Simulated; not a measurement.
**NaTiS₂: levels along high-symmetry lines**

```
Na Ti S
1.0
     1.73450    1.00141    6.86000
    -1.73450    1.00141    6.86000
     0.00000   -2.00283    6.86000
Na Ti S
1 1 2
Direct
  0.50000 0.50000 0.50000
  0.00000 0.00000 0.00000
  0.27400 0.27400 0.27400
  0.72600 0.72600 0.72600
```

Atom numbers follow the list: Na1, Ti2, S3, S4.

The cell comes from COD entry 1538532, which wasn't checked; take it as a given geometry.

Spin polarisation is left out, and whether a magnetic state lies lower isn't shown here.

Theory: DFT, LDA, all-electron LAPW, scalar-relativistic.

Sampling and basis: a Γ-centred 11×11×11 k mesh, Fermi–Dirac smearing of 0.08 eV, basis error target 1 meV/atom, no spin polarisation.

Points in fractions of the reciprocal vectors of this cell: Γ (0, 0, 0), T (0.5, 0.5, 0.5), H2 (0.819, 0.181, 0.5), H0 (0.5, -0.181, 0.181), L (0.5, 0, 0), S0 (0.34, -0.34, 0), S2 (0.66, 0, 0.34), F (0.5, 0, 0.5). The path runs Γ–T–H2–H0–L–Γ–S0–S2–F. Energies are in eV from the Fermi level; (×n) counts levels within 4 meV of each other, which need not be degenerate by symmetry.

Question: Metal or insulator at this level of theory?

Answer: No gap opens: metallic or semimetallic.

Question: Tabulate bands 22 to 27, counted from the lowest band of the run, along the path.

Answer: 
```json
{"k (1/Å)": "0.00", "point": "Γ", "band 22": "-2.44", "band 23": "-1.32", "band 24": "-1.32", "band 25": "-0.15", "band 26": "-0.15", "band 27": "0.05"}
{"k (1/Å)": "0.07", "point": "", "band 22": "-2.52", "band 23": "-1.32", "band 24": "-1.32", "band 25": "-0.15", "band 26": "-0.15", "band 27": "0.12"}
{"k (1/Å)": "0.13", "point": "", "band 22": "-2.72", "band 23": "-1.32", "band 24": "-1.32", "band 25": "-0.15", "band 26": "-0.15", "band 27": "0.30"}
{"k (1/Å)": "0.20", "point": "", "band 22": "-2.98", "band 23": "-1.33", "band 24": "-1.33", "band 25": "-0.15", "band 26": "-0.15", "band 27": "0.52"}
{"k (1/Å)": "0.26", "point": "", "band 22": "-3.26", "band 23": "-1.33", "band 24": "-1.33", "band 25": "-0.15", "band 26": "-0.15", "band 27": "0.75"}
{"k (1/Å)": "0.33", "point": "", "band 22": "-3.51", "band 23": "-1.34", "band 24": "-1.34", "band 25": "-0.15", "band 26": "-0.15", "band 27": "0.92"}
{"k (1/Å)": "0.39", "point": "", "band 22": "-3.68", "band 23": "-1.34", "band 24": "-1.34", "band 25": "-0.15", "band 26": "-0.15", "band 27": "1.04"}
{"k (1/Å)": "0.46", "point": "T", "band 22": "-3.75", "band 23": "-1.34", "band 24": "-1.34", "band 25": "-0.15", "band 26": "-0.15", "band 27": "1.07"}
{"k (1/Å)": "0.62", "point": "", "band 22": "-3.37", "band 23": "-1.88", "band 24": "-1.64", "band 25": "0.04", "band 26": "0.06", "band 27": "1.16"}
{"k (1/Å)": "0.79", "point": "", "band 22": "-2.84", "band 23": "-2.83", "band 24": "-2.22", "band 25": "0.24", "band 26": "0.30", "band 27": "1.33"}
{"k (1/Å)": "0.95", "point": "", "band 22": "-3.75", "band 23": "-2.87", "band 24": "-2.41", "band 25": "0.27", "band 26": "0.31", "band 27": "1.43"}
{"k (1/Å)": "1.12", "point": "", "band 22": "-4.14", "band 23": "-3.40", "band 24": "-2.37", "band 25": "0.28", "band 26": "0.30", "band 27": "1.29"}
{"k (1/Å)": "1.28", "point": "", "band 22": "-4.19", "band 23": "-3.77", "band 24": "-2.67", "band 25": "0.29", "band 26": "0.53", "band 27": "1.03"}
{"k (1/Å)": "1.45", "point": "", "band 22": "-3.93", "band 23": "-3.85", "band 24": "-3.10", "band 25": "0.23", "band 26": "0.84", "band 27": "1.01"}
{"k (1/Å)": "1.61", "point": "H2", "band 22": "-3.87", "band 23": "-3.67", "band 24": "-3.49", "band 25": "0.19", "band 26": "1.05", "band 27": "1.10"}
{"k (1/Å)": "1.66", "point": "", "band 22": "-3.86", "band 23": "-3.66", "band 24": "-3.52", "band 25": "0.19", "band 26": "1.06", "band 27": "1.10"}
{"k (1/Å)": "1.70", "point": "", "band 22": "-3.85", "band 23": "-3.65", "band 24": "-3.54", "band 25": "0.19", "band 26": "1.07", "band 27": "1.10"}
{"k (1/Å)": "1.75", "point": "", "band 22": "-3.85", "band 23": "-3.64", "band 24": "-3.55", "band 25": "0.19", "band 26": "1.08", "band 27": "1.09"}
{"k (1/Å)": "1.80", "point": "", "band 22": "-3.85", "band 23": "-3.64", "band 24": "-3.55", "band 25": "0.19", "band 26": "1.08", "band 27": "1.09"}
{"k (1/Å)": "1.84", "point": "", "band 22": "-3.85", "band 23": "-3.65", "band 24": "-3.54", "band 25": "0.19", "band 26": "1.07", "band 27": "1.10"}
{"k (1/Å)": "1.89", "point": "", "band 22": "-3.86", "band 23": "-3.66", "band 24": "-3.52", "band 25": "0.19", "band 26": "1.06", "band 27": "1.10"}
{"k (1/Å)": "1.93", "point": "H0", "band 22": "-3.87", "band 23": "-3.67", "band 24": "-3.49", "band 25": "0.19", "band 26": "1.05", "band 27": "1.10"}
{"k (1/Å)": "2.03", "point": "", "band 22": "-3.77", "band 23": "-3.67", "band 24": "-3.64", "band 25": "0.22", "band 26": "1.09", "band 27": "1.10"}
{"k (1/Å)": "2.12", "point": "", "band 22": "-3.83", "band 23": "-3.65", "band 24": "-3.63", "band 25": "0.25", "band 26": "1.06", "band 27": "1.08"}
{"k (1/Å)": "2.21", "point": "", "band 22": "-3.92", "band 23": "-3.65", "band 24": "-3.53", "band 25": "0.23", "band 26": "1.02", "band 27": "1.03"}
{"k (1/Å)": "2.31", "point": "", "band 22": "-3.98", "band 23": "-3.57", "band 24": "-3.46", "band 25": "0.12", "band 26": "0.96", "band 27": "1.05"}
{"k (1/Å)": "2.40", "point": "", "band 22": "-3.99", "band 23": "-3.44", "band 24": "-3.36", "band 25": "-0.05", "band 26": "0.93", "band 27": "1.09"}
{"k (1/Å)": "2.49", "point": "", "band 22": "-3.98", "band 23": "-3.45", "band 24": "-3.13", "band 25": "-0.22", "band 26": "0.92", "band 27": "1.12"}
{"k (1/Å)": "2.59", "point": "L", "band 22": "-3.97", "band 23": "-3.46", "band 24": "-3.02", "band 25": "-0.29", "band 26": "0.92", "band 27": "1.13"}
{"k (1/Å)": "2.74", "point": "", "band 22": "-3.98", "band 23": "-3.22", "band 24": "-3.00", "band 25": "-0.28", "band 26": "0.93", "band 27": "1.20"}
{"k (1/Å)": "2.89", "point": "", "band 22": "-4.01", "band 23": "-2.91", "band 24": "-2.73", "band 25": "-0.25", "band 26": "0.96", "band 27": "1.28"}
{"k (1/Å)": "3.04", "point": "", "band 22": "-4.10", "band 23": "-2.71", "band 24": "-2.22", "band 25": "-0.20", "band 26": "0.95", "band 27": "1.07"}
{"k (1/Å)": "3.19", "point": "", "band 22": "-3.71", "band 23": "-2.39", "band 24": "-1.93", "band 25": "-0.10", "band 26": "0.70", "band 27": "0.81"}
{"k (1/Å)": "3.34", "point": "", "band 22": "-2.72", "band 23": "-2.00", "band 24": "-1.98", "band 25": "-0.01", "band 26": "0.37", "band 27": "0.50"}
{"k (1/Å)": "3.49", "point": "", "band 22": "-2.28", "band 23": "-1.79", "band 24": "-1.55", "band 25": "-0.03", "band 26": "0.09", "band 27": "0.12"}
{"k (1/Å)": "3.64", "point": "Γ", "band 22": "-2.44", "band 23": "-1.32", "band 24": "-1.32", "band 25": "-0.15", "band 26": "-0.15", "band 27": "0.05"}
{"k (1/Å)": "3.82", "point": "", "band 22": "-2.22", "band 23": "-1.92", "band 24": "-1.64", "band 25": "0.06", "band 26": "0.09", "band 27": "0.15"}
{"k (1/Å)": "4.00", "point": "", "band 22": "-2.99", "band 23": "-2.28", "band 24": "-1.89", "band 25": "0.16", "band 26": "0.45", "band 27": "0.50"}
{"k (1/Å)": "4.17", "point": "", "band 22": "-3.92", "band 23": "-2.91", "band 24": "-1.94", "band 25": "0.20", "band 26": "0.70", "band 27": "0.90"}
{"k (1/Å)": "4.35", "point": "", "band 22": "-4.20", "band 23": "-3.43", "band 24": "-2.37", "band 25": "0.25", "band 26": "0.90", "band 27": "1.16"}
{"k (1/Å)": "4.52", "point": "", "band 22": "-4.32", "band 23": "-3.73", "band 24": "-2.92", "band 25": "0.37", "band 26": "0.94", "band 27": "1.04"}
{"k (1/Å)": "4.70", "point": "", "band 22": "-3.91", "band 23": "-3.78", "band 24": "-3.42", "band 25": "0.29", "band 26": "1.00", "band 27": "1.11"}
{"k (1/Å)": "4.88", "point": "S0", "band 22": "-3.85", "band 23": "-3.64", "band 24": "-3.56", "band 25": "0.19", "band 26": "1.09", "band 27": "1.09"}
{"k (1/Å)": "4.92", "point": "", "band 22": "-3.84", "band 23": "-3.65", "band 24": "-3.56", "band 25": "0.19", "band 26": "1.08", "band 27": "1.10"}
{"k (1/Å)": "4.97", "point": "", "band 22": "-3.83", "band 23": "-3.65", "band 24": "-3.57", "band 25": "0.19", "band 26": "1.08", "band 27": "1.10"}
{"k (1/Å)": "5.01", "point": "", "band 22": "-3.83", "band 23": "-3.65", "band 24": "-3.57", "band 25": "0.20", "band 26": "1.08", "band 27": "1.10"}
{"k (1/Å)": "5.05", "point": "", "band 22": "-3.83", "band 23": "-3.65", "band 24": "-3.57", "band 25": "0.20", "band 26": "1.08", "band 27": "1.10"}
{"k (1/Å)": "5.10", "point": "", "band 22": "-3.83", "band 23": "-3.65", "band 24": "-3.57", "band 25": "0.19", "band 26": "1.08", "band 27": "1.10"}
{"k (1/Å)": "5.14", "point": "", "band 22": "-3.84", "band 23": "-3.65", "band 24": "-3.56", "band 25": "0.19", "band 26": "1.08", "band 27": "1.10"}
{"k (1/Å)": "5.19", "point": "S2", "band 22": "-3.85", "band 23": "-3.64", "band 24": "-3.56", "band 25": "0.19", "band 26": "1.09", "band 27": "1.09"}
{"k (1/Å)": "5.27", "point": "", "band 22": "-3.96", "band 23": "-3.59", "band 24": "-3.44", "band 25": "0.15", "band 26": "1.04", "band 27": "1.07"}
{"k (1/Å)": "5.35", "point": "", "band 22": "-4.04", "band 23": "-3.57", "band 24": "-3.33", "band 25": "0.09", "band 26": "0.98", "band 27": "1.06"}
{"k (1/Å)": "5.43", "point": "", "band 22": "-4.07", "band 23": "-3.54", "band 24": "-3.25", "band 25": "-0.02", "band 26": "0.93", "band 27": "1.07"}
{"k (1/Å)": "5.52", "point": "", "band 22": "-4.06", "band 23": "-3.47", "band 24": "-3.21", "band 25": "-0.17", "band 26": "0.90", "band 27": "1.10"}
{"k (1/Å)": "5.60", "point": "", "band 22": "-4.02", "band 23": "-3.31", "band 24": "-3.21", "band 25": "-0.33", "band 26": "0.90", "band 27": "1.13"}
{"k (1/Å)": "5.68", "point": "", "band 22": "-3.97", "band 23": "-3.23", "band 24": "-3.12", "band 25": "-0.47", "band 26": "0.91", "band 27": "1.14"}
{"k (1/Å)": "5.76", "point": "F", "band 22": "-3.96", "band 23": "-3.24", "band 24": "-3.04", "band 25": "-0.52", "band 26": "0.92", "band 27": "1.15"}
```

The run behind this (4 atoms in its input) took 2.1 min (wall time) on one thread of Arm Neoverse V1, with a peak memory of 0.94 GiB. The command was `dft run input.yaml --threads 1 --pin off --max-ram 4096MiB --backend cpu --events-out ev --progress --plain --runs-dir out`. The host was shared with other jobs. The program was a development build.
